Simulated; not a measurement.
The system is TlBr.

```
CELL_PARAMETERS angstrom
3.98000 0.00000 0.00000
0.00000 3.98000 0.00000
0.00000 0.00000 3.98000
ATOMIC_POSITIONS crystal
Tl 0.00000 0.00000 0.00000
Br 0.50000 0.50000 0.50000
```

Base run:

* Program: an electronic-structure code
* Functional: PBEsol
* Potentials or basis: all-electron LAPW, inner shells corrected to Dirac's equation
* Cutoff: 136 eV (chosen from the basis error)
* Basis error allowed: 0.001 eV/atom
* k mesh: 7 × 7 × 7
* Occupations: fermi-dirac, width 0.05 eV
* Spin: no spin polarisation

Its results: pressure -1.2 GPa.

Problem. After a change of settings the same cell gave: pressure 0.0 GPa. Which change was it?
A. potentials or basis from all-electron LAPW, inner shells corrected to Dirac's equation to all-electron PAW datasets made for the crystal
B. potentials or basis from all-electron LAPW, inner shells corrected to Dirac's equation to all-electron LAPW, non-relativistic
C. potentials or basis from all-electron LAPW, inner shells corrected to Dirac's equation to all-electron LAPW, scalar-relativistic; k mesh from 7 × 7 × 7 to 5 × 5 × 5
D. potentials or basis from all-electron LAPW, inner shells corrected to Dirac's equation to all-electron LAPW, scalar-relativistic

Solution. B.

Caveats: relativity is left out, which matters for the heavier elements (some runs).

The runs don't all hold the same shells in valence.

Timing: 5 timed runs behind this (PBEsol band structure; inputs of 2 atoms) took 3.9 to 6.4 s of wall time each (median 5.6 s), on one thread of Intel Xeon 6975P-C (Granite Rapids) or Intel Xeon Platinum 8488C (Sapphire Rapids). Launch command: `dft run input.yaml --threads 1 --pin off --max-ram 3072MiB --backend cpu --events-out ev --progress --plain --runs-dir out`. The hosts were shared, and the program was a development build.
